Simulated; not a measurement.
CaGe2Pd2: the effect of dispersion

CaGe2Pd2:

```
Pd Ge Ca
1.0
    -2.15458    2.15458    5.05605
     2.15458   -2.15458    5.05605
     2.15458    2.15458   -5.05605
Pd Ge Ca
2 2 1
Direct
  0.25000 0.75000 0.50000
  0.75000 0.25000 0.50000
  0.62379 0.62379 0.00000
  0.37621 0.37621 0.00000
  0.00000 0.00000 0.00000
```

The cell is a database's computed one.

Alike in all runs:

| Item | Value |
| --- | --- |
| Program | unnamed code |
| Task | relaxation of cell and atoms |
| Functional | PBEsol |
| Potentials or basis | built-in PAW |
| Cutoff | 420 eV (not typed: the program's choice for these potentials) |
| k mesh | 9 × 9 × 9 |
| Occupations | fermi-dirac, width 0.05 eV |
| Spin | no spin polarisation |

Each run relaxes the cell or the atoms first.

Q: One run gave: relaxed volume 18.38 Å³/atom; relaxed volume 18.38 Å³/atom. Which dispersion did it use?
A. D3(BJ)
B. D3(BJ)-ATM
C. none
D. D4

A: C.

```csv
dispersion,relaxed volume (Å³/atom),relaxed volume (Å³/atom)
none,18.38,18.38
D3(BJ),17.65,17.65
D3(BJ)-ATM,17.77,17.77
D4,18.05,18.05
```

Caveats: the plane-wave basis is chosen anew once the cell has moved, so the energies of steps on either side of that aren't comparable; the PAW data sets come from PBE, with cores solved anew for the run's functional, which leaves a small shift of forces and pressure; pairwise dispersion overbinds metals, which lowers pressure and volume (some runs).

Timing: 4 timed runs behind this (inputs of 5 atoms) took 79 to 94 s of wall time each, on one thread of Intel Xeon at 2.3 GHz. Among them: PBEsol cell relaxation, 79 s; PBEsol+D4 cell relaxation, 94 s; PBEsol+D3(BJ) cell relaxation, 94 s. The times give a sense of scale, and aren't a controlled comparison. The hosts were shared, and the program was a development build.
